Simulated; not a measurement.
(110) slab cut from the bulk of SnSb, Fm-3m (No. 225); the slab's formula is SnSb:

```
CELL_PARAMETERS angstrom
4.30430 0.00000 0.00000
0.00000 6.08720 0.00000
0.00000 0.00000 25.76075
ATOMIC_POSITIONS crystal
Sn 0.50000 0.50000 0.29114
Sb 0.50000 0.00000 0.29114
Sn 0.00000 0.00000 0.37468
Sb 0.00000 0.50000 0.37468
Sn 0.50000 0.50000 0.45823
Sb 0.50000 0.00000 0.45823
Sn 0.00000 0.00000 0.54177
Sb 0.00000 0.50000 0.54177
Sn 0.50000 0.50000 0.62532
Sb 0.50000 0.00000 0.62532
Sn 0.00000 0.00000 0.70886
Sb 0.00000 0.50000 0.70886
```

These are results of DFT PBEsol, scalar-relativistic, plane waves, PAW, not measurements. Cutoff 420 eV; k points 8×6×1 on the computed 12-atom cell (Γ-centred); Gaussian smearing, width 0.10 eV; no spin polarisation. A dipole correction removes the field between periodic images along c.

Question: What forces act on the atoms?

Answer:
```csv
atom,Fx (eV/Å),Fy (eV/Å),Fz (eV/Å)
Sn1,0.000,0.000,0.535
Sb2,0.000,0.000,0.492
Sn3,0.000,0.000,-0.596
Sb4,0.000,0.000,-0.553
Sn5,0.000,0.000,0.134
Sb6,0.000,0.000,0.191
Sn7,0.000,0.000,-0.134
Sb8,0.000,0.000,-0.191
Sn9,0.000,0.000,0.596
Sb10,0.000,0.000,0.553
Sn11,0.000,0.000,-0.535
Sb12,0.000,0.000,-0.492
```

Wall times: PBEsol cell relaxation (2 atoms), 19 s; PBEsol single point (12 atoms), 2.2 min. They ran on one thread (processor not recorded). This isn't a like-for-like benchmark. The program was a development build.
